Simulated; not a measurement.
ErSi:

```
CELL_PARAMETERS angstrom
2.09750 -5.17650 0.00000
2.09750 5.17650 0.00000
0.00000 0.00000 3.77900
ATOMIC_POSITIONS crystal
Er 0.14200 0.85800 0.25000
Er 0.85800 0.14200 0.75000
Si 0.41300 0.58700 0.25000
Si 0.58700 0.41300 0.75000
```

Alike in all runs: program unnamed; functional PBEsol; potentials or basis built-in PAW; cutoff 420 eV (not typed: the program's choice for these potentials); k mesh 7 × 7 × 7; occupations fermi-dirac, width 0.05 eV.

The same cell was started in several ways:

```tsv
start	free energy over the lowest (meV/atom)	net moment (μB)	site or absolute moments (μB)	gap
collinear spin, random start of up to 2.9 μB	0.0	-5.28	Er -2.62; Si +0.01	none (metal or under the smearing width)
collinear spin, ferromagnetic start of up to 3 μB	0.0	5.28	Er +2.62; Si -0.01	none (metal or under the smearing width)
collinear spin, ferrimagnetic start of up to 3 μB	5.6	0.00	Er +2.61, -2.61; Si -0.00, +0.00	none (metal or under the smearing width)
collinear spin, antiferromagnetic start of up to 3 μB	5.6	0.00	Er +2.61, -2.61; Si -0.00, +0.00	none (metal or under the smearing width)
no spin polarisation	612.9	-	-	none (metal or under the smearing width)
```

The spin-polarised runs without a constraint all converged, yet they end up to 6 meV/atom apart: a converged run can sit in a state that isn't the lowest. Allowing spin polarisation gains 613 meV/atom. A still lower state may exist.

Caveats: without U or exact exchange the f levels are misplaced, which can close gaps and shift moments and volumes; the magnetic or orbital state may not be the lowest (some runs); spin-orbit coupling is left out, which moves the levels of the heavy elements (some runs); forces of over 1 eV/Å show positions far from the minimum, so gaps and moduli don't describe the material at rest (some runs).

Timing: 5 timed runs behind this (PBEsol single point; inputs of 4 atoms) took 10 s to 11 min of wall time each (median 9.1 min), on 2 threads of Arm Neoverse V1. Launch command: `dft run input.yaml --threads 2 --pin off --max-ram 5632MiB --backend cpu --events-out ev --progress --plain --runs-dir out`. The hosts were shared, so the times are rough. The program was a development build.
